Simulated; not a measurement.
# HBr (P1): convergence with k mesh

Aim: find how far k mesh must go before the results for HBr settle, at r2SCAN. This setting moves, with any that are tied to it; all else stays.

Everything below comes from runs of the program. Logs are shortened: lines on timing, memory, paths and dates and some standing lists are left out, and cuts for length are marked.

**1. The cell of the first run**

The typed cell holds 2 atoms: a = 3.354 Å, b = 4.373 Å, c = 4.573 Å, α = 81.92°, β = 68.49°, γ = 67.45°.

The cell comes from a database or a generator and needn't be the stable form of this composition.

The cell isn't the ideal one: atoms moved at random, drawn with an rms of 0.05 Å.

**2. With k mesh 3 × 2 × 2**

input.yaml

```yaml
crystal:
  lattice:
    - [3.353776, 0.0, 0.0]
    - [1.676888, 4.038815, 0.0]
    - [1.676888, 0.0, 4.2544]
  atoms:
    - { symbol: Br, position: [0.511313, 0.996384, 0.985935] }
    - { symbol: H, position: [0.012983, -0.004643, 0.993877] }
hamiltonian:
  xc: r2scan
  pseudopotentials: { kind: paw, level: accurate }
kpoints:
  mp_grid: { grid: [3, 2, 2] }
scf:
  occupations: { method: gaussian, width: 0.1 }
output:
  forces: true
  stress: true
  eigenvalues: true
```

Potentials or basis: built-in PAW earlier set.

Started as:

```bash
$ dft run input.yaml --threads 2 --pin off --max-ram 5632MiB --backend cpu --events-out ev --progress --plain --runs-dir out
```

The log of the run:

```text
Warning: RAYON_NUM_THREADS=2 ignored (pool sized by the plan → 2); use --threads N
H: no accurate dataset and no `high` cutoffs over those recommended for this run, though `hamiltonian.pseudopotentials.level` is `accurate`: for each of these the run reads a file's first dataset; to run at a higher cutoff, type a higher `basis.ecutwfc`
Engine: dft, x86_64-unknown-linux-gnu
Pseudopotentials: kind: paw, level: accurate
Pseudopotential: Br, paw, valence charge 17, recommended cutoff 800 eV (high), Br.paw
Pseudopotential: H, paw, valence charge 1, recommended cutoff 1000 eV (meta_gga), H.paw
Functional definition: r2SCAN
  parameter k0 = 0.174
  parameter k1 = 0.065
  parameter a1 = 4.9479
  exchange = r2scan_x(k0 = k0, k1 = k1, a1 = a1)
  correlation = r2scan_c
Crystal: 2 atoms, lattice volume = 57.627 Å³
Basis set: ecut = 1000 eV, 4133 PW (Γ), exchange–correlation on 144×192×192 points (64 copies of the dense FFT grid, shifted against one another)
Bands: 13, of which v1, the nominal top of the filled ones, is band 9 counted from 1 (8 counted from 0)
Symmetry: 1 space group operations
Space group: P1 (ITA 1), of the structure as read, at distance tolerance 3.9e-5 Å
k-points: 8 of 12 (time reversal used)
Non-local potential: Br, projectors of the file, l = 0: 2, l = 1: 2, l = 2: 3, l = 3: 1
Non-local potential: H, projectors of the file, l = 0: 2, l = 1: 1, l = 2: 1
PAW form: soft (Blöchl's): semilocal exchange-correlation on the pseudo side does not see the compensation charge
PAW frozen core: Br, regenerated for the run's functional (the file was generated under x = pbe(κ = 0.804, μ = 0.2195149727645171), c = pbe(β = 0.06672455060314922))
PAW one-centre angular grid: Br, 590 points (default); XC on 160 Gauss nodes
PAW one-centre angular grid: H, 302 points (default); XC on 160 Gauss nodes
Initial density: superposition of atomic densities (chi_scale 0.1, normalization cell, long waves kept (reshape's long-wave potential 0.02 eV rms))
Initial wavefunctions: pseudopotential atomic-orbital guess
Functional: x = r2scan, c = r2scan; τ floored in thin density (d = 2e-4 eV/Å³)
iter 1 solved again at ethr=1.46e-3 eV; its pass at ethr=3.10e-3 eV (dr2=2.63e-1 eV) is discarded
SCF iter   1: F=—  HF=-6161.931643 eV  |F-HF|=—  |Δ(HF+E_count)|=         —  Δρ=1.85e-2  dr2=2.60e-1  dr2_τ=2.05e-2  ethr=1.46e-3  ⟨swp⟩=1.0  Hψ=832  notcnv=0
preconditioner: auto → none  [insulator: Δε(μ)=2.246 eV  Ē_g=14.556 eV  σ=0.100 eV  W_gap=1.00  n_scr=16 (ndim 8)  ℏωp=13.8 eV  f_vac=0.367  D(μ)=0.00/eV (n_scr^D=0)  ε∞_Penn≈1.9]
SCF iter   2: F=—  HF=-6161.876980 eV  |F-HF|=—  |Δ(HF+E_count)|=   5.47e-2  Δρ=6.86e-3  dr2=1.61e-2  dr2_τ=2.05e-3  ethr=1.45e-3  ⟨swp⟩=2.6  Hψ=173  notcnv=0
SCF iter   3: F=—  HF=-6161.889851 eV  |F-HF|=—  |Δ(HF+E_count)|=   1.29e-2  Δρ=2.83e-3  dr2=2.30e-3  dr2_τ=1.11e-4  ethr=8.94e-5  ⟨swp⟩=2.0  Hψ=194  notcnv=0
SCF iter   4: F=—  HF=-6161.892707 eV  |F-HF|=—  |Δ(HF+E_count)|=   2.86e-3  Δρ=3.29e-4  dr2=3.59e-5  dr2_τ=2.23e-6  ethr=1.28e-5  ⟨swp⟩=2.0  Hψ=136  notcnv=0
SCF iter   5: F=—  HF=-6161.892756 eV  |F-HF|=—  |Δ(HF+E_count)|=   4.90e-5  Δρ=3.83e-5  dr2=5.90e-7  dr2_τ=3.21e-8  ethr=1.99e-7  ⟨swp⟩=2.0  Hψ=136  notcnv=0
SCF iter   6: F=-6161.892756 eV  HF=-6161.892756 eV  |F-HF|=3.25e-8  |Δ(HF+E_count)|=   1.28e-7  Δρ=1.27e-5  dr2=9.25e-8  dr2_τ=5.18e-9  ethr=5.56e-10  ⟨swp⟩=8.0  Hψ=558  notcnv=0
SCF 1 converged in 6 iterations: F = -6161.892756 eV  dr2 = 9.25e-8
SCF converged after 6 iterations
Free energy (F): -6161.892756 eV
Harris-Foulkes:  -6161.892756 eV  (|F-HF|=3.25e-8)
Internal energy: -6161.892756 eV  (E = F + TS)
E sigma→0 (E₀):  -6161.892756 eV
Fermi energy:    -0.554309 eV
--- Per-component energies (eV) ---
  E_band       = -659.872288
  E_kinetic    = 217.255958
  E_local      = -3775.040992  (includes V_loc(G=0)·N_el)
  E_nonlocal   = -796.927382
  E_hartree    = 1463.061924
  E_xc         = -165.013288
  E_vxc        = -166.665255  (∫ρ·V_xc dr)
  E_paw        = -1615.522496  (= ΣΔE_a)
  E_vpaw       = 925.724913  (= ΣTr[D̂ρ^β])
  E_aug_tail   = -0.000057  (compensation charges beyond the density's cutoff)
  E_vtau       = 9.655229  (kinetic-family band-sum trace: ∫τ·v_τ [+ j·A + Jᵃ·Aᵃ] dr)
  E_ewald      = -1487.695962
  E_core_change = -2.010460  (= ΣΔE_core)
  E_smearing   = -0.000000  (= −TS)
  E_closure    = -0.000000  (closes the sum)
  Σ components = -6161.892756   (vs F -6161.892756, Δ=0.00e0)
--- Forces (eV/Å), atoms counted from 1 ---
  atom   1  Br    -0.81352657     0.02796595    -0.22196525
  atom   2  H      0.81358291    -0.02802546     0.22252874
  max |Σ_I F_I| component: 5.63e-4 eV/Å
--- Stress (GPa, compression-positive) ---
        1.863310       0.262278       0.242249
        0.262278       0.197109      -0.008072
        0.242253      -0.008072      -0.011676
  P = ⅓ Tr σ = 0.6829 GPa (6.829 kbar)
--- Band table (eV; the first three rows and the last of 8) ---
  k-point 0: bands = ["-61.2170", "-61.1457", "-61.1439", "-60.9817", "-60.9816", "-15.9517", "-1.8633", "-1.6808", "-1.6025", "0.5136", "5.1476", "8.8124", "14.0431"]
  k-point 1: bands = ["-61.2170", "-61.1457", "-61.1439", "-60.9817", "-60.9816", "-15.9018", "-2.7141", "-1.6426", "-1.6054", "0.4603", "7.6572", "8.5512", "11.4813"]
  k-point 2: bands = ["-61.2170", "-61.1457", "-61.1439", "-60.9817", "-60.9816", "-15.8710", "-2.7998", "-1.7389", "-1.6676", "0.4275", "7.6805", "8.7798", "10.7872"]
  k-point 7: bands = ["-61.2152", "-61.1459", "-61.1441", "-60.9817", "-60.9816", "-14.9367", "-7.5012", "-1.7910", "-1.7269", "7.6269", "8.6711", "9.1543", "9.7441"]
```

Wall time 1.8 s (2 threads of AMD EPYC 9R45 (Zen 5), shared host); peak memory 0.65 GiB.

Results:

```
Free energy            : -6161.8928 eV
Pressure               : 0.7 GPa
Largest force          : 0.844 eV/Å
Band gap on the k mesh : 1.85 eV, indirect (least direct gap 2.07 eV)
```

**3. With k mesh 4 × 3 × 3**

input.yaml, as its differences from that of step 2:

```diff
@@ -12,3 +12,3 @@
 kpoints:
-  mp_grid: { grid: [3, 2, 2] }
+  mp_grid: { grid: [4, 3, 3] }
 scf:
```

Potentials or basis: built-in PAW earlier set.

Started as:

```bash
$ dft run input.yaml --threads 2 --pin off --max-ram 5632MiB --backend cpu --events-out ev --progress --plain --runs-dir out
```

Run time: 2.3 s. Hardware: 2 threads of AMD EPYC 9R45 (Zen 5), shared host; peak memory 0.66 GiB.

Results:

| Quantity | Value |
| --- | --- |
| Free energy | -6162.1790 eV |
| Pressure | 0.0 GPa |
| Largest force | 0.608 eV/Å |
| Band gap on the k mesh | 1.89 eV, indirect (least direct gap 2.16 eV) |

**4. With k mesh 5 × 4 × 4**

input.yaml, as its differences from that of step 3:

```diff
@@ -12,3 +12,3 @@
 kpoints:
-  mp_grid: { grid: [4, 3, 3] }
+  mp_grid: { grid: [5, 4, 4] }
 scf:
```

Started as:

```bash
$ dft run input.yaml --threads 2 --pin off --max-ram 5632MiB --backend cpu --events-out ev --progress --plain --runs-dir out
```

It took 3.4 s on 2 threads of AMD EPYC 9R45 (Zen 5), shared host; peak memory 0.69 GiB.

What came out:

```yaml
Free_energy: -6162.2853 eV
Pressure: -0.2 GPa
Largest_force: 0.493 eV/Å
Band_gap_on_the_k_mesh: 1.82 eV, indirect (least direct gap 2.18 eV)
```

**5. With k mesh 7 × 5 × 5**

input.yaml, as its differences from that of step 4:

```diff
@@ -12,3 +12,3 @@
 kpoints:
-  mp_grid: { grid: [5, 4, 4] }
+  mp_grid: { grid: [7, 5, 5] }
 scf:
```

Started as:

```bash
$ dft run input.yaml --threads 2 --pin off --max-ram 5632MiB --backend cpu --events-out ev --progress --plain --runs-dir out
```

Wall time 5.8 s (2 threads of AMD EPYC 9R45 (Zen 5), shared host); peak memory 0.76 GiB.

Results:

| Quantity | Value |
| --- | --- |
| Free energy | -6162.3584 eV |
| Pressure | -0.4 GPa |
| Largest force | 0.390 eV/Å |
| Band gap on the k mesh | 1.88 eV, indirect (least direct gap 2.22 eV) |

**6. With k mesh 8 × 6 × 6**

input.yaml, as its differences from that of step 5:

```diff
@@ -12,3 +12,3 @@
 kpoints:
-  mp_grid: { grid: [7, 5, 5] }
+  mp_grid: { grid: [8, 6, 6] }
 scf:
```

Potentials or basis: built-in PAW earlier set.

Started as:

```bash
$ dft run input.yaml --threads 2 --pin off --max-ram 5632MiB --backend cpu --events-out ev --progress --plain --runs-dir out
```

Wall time 7.9 s (2 threads of AMD EPYC 9R45 (Zen 5), shared host); peak memory 0.88 GiB.

It converged, with:

```yaml
Free_energy: -6162.3718 eV
Pressure: -0.4 GPa
Largest_force: 0.365 eV/Å
Band_gap_on_the_k_mesh: 1.86 eV, indirect (least direct gap 2.22 eV)
```

**7. With k mesh 10 × 8 × 7**

input.yaml, as its differences from that of step 6:

```diff
@@ -12,3 +12,3 @@
 kpoints:
-  mp_grid: { grid: [8, 6, 6] }
+  mp_grid: { grid: [10, 8, 7] }
 scf:
```

Started as:

```bash
$ dft run input.yaml --threads 2 --pin off --max-ram 5632MiB --backend cpu --events-out ev --progress --plain --runs-dir out
```

Wall time 14 s (2 threads of AMD EPYC 9R45 (Zen 5), shared host); peak memory 1.2 GiB.

Results (log left out):

- Free energy: -6162.3841 eV
- Pressure: -0.5 GPa
- Largest force: 0.338 eV/Å
- Band gap on the k mesh: 1.88 eV, indirect (least direct gap 2.23 eV)

**8. With k mesh 12 × 9 × 9**

input.yaml, as its differences from that of step 7:

```diff
@@ -12,3 +12,3 @@
 kpoints:
-  mp_grid: { grid: [10, 8, 7] }
+  mp_grid: { grid: [12, 9, 9] }
 scf:
```

Started as:

```bash
$ dft run input.yaml --threads 2 --pin off --max-ram 5632MiB --backend cpu --events-out ev --progress --plain --runs-dir out
```

Run time: 23 s. Hardware: 2 threads of AMD EPYC 9R45 (Zen 5), shared host; peak memory 1.7 GiB.

Results (log left out):

```
Free energy            : -6162.3887 eV
Pressure               : -0.5 GPa
Largest force          : 0.325 eV/Å
Band gap on the k mesh : 1.89 eV, indirect (least direct gap 2.24 eV)
```

**9. With k mesh 15 × 11 × 10**

input.yaml, as its differences from that of step 8:

```diff
@@ -12,3 +12,3 @@
 kpoints:
-  mp_grid: { grid: [12, 9, 9] }
+  mp_grid: { grid: [15, 11, 10] }
 scf:
```

Potentials or basis: built-in PAW earlier set.

Started as:

```bash
$ dft run input.yaml --threads 2 --pin off --max-ram 5632MiB --backend cpu --events-out ev --progress --plain --runs-dir out
```

It took 40 s on 2 threads of AMD EPYC 9R45 (Zen 5), shared host; peak memory 2.5 GiB.

Results (log left out):

| Property | Result |
| --- | --- |
| Free energy | -6162.3911 eV |
| Pressure | -0.5 GPa |
| Largest force | 0.316 eV/Å |
| Band gap on the k mesh | 1.89 eV, indirect (least direct gap 2.24 eV) |

**10. Summary**

```tsv
k mesh	energy less the tightest run, at zero smearing (meV/atom)	pressure (GPa)	largest force (eV/Å)	gap on the mesh (eV)	SCF cycles	CPU time (s)	peak memory (GiB)
3 × 2 × 2	249.17	0.68	0.844	1.848	6	3.4	0.65
4 × 3 × 3	106.06	-0.01	0.608	1.887	6	4.5	0.66
5 × 4 × 4	52.87	-0.25	0.493	1.818	6	6.6	0.69
7 × 5 × 5	16.34	-0.41	0.390	1.876	6	11	0.76
8 × 6 × 6	9.63	-0.44	0.365	1.856	6	16	0.88
10 × 8 × 7	3.48	-0.47	0.338	1.885	6	28	1.2
12 × 9 × 9	1.19	-0.48	0.325	1.888	6	46	1.7
15 × 11 × 10	0.00	-0.48	0.316	1.886	6	80	2.5
```

Against the tightest run, the pressure stays within 0.1 GPa from 7 × 5 × 5 on; the gap on the mesh stays within 0.01 eV from 10 × 8 × 7 on. Not settled before the last step: the energy (to 1 meV/atom), the largest force (to 0.005 eV/Å). Meshes of other sizes hit other points, so gaps and Fermi surfaces needn't settle smoothly. The tightest run that finished is the yardstick and may itself not be fully converged.

Caveats: odd divisions of the mesh miss points on the zone boundary, where band edges often lie, so the gap on the mesh can be too wide; the PAW data sets come from PBE, with cores solved anew for the run's functional, which leaves a small shift of forces and pressure.
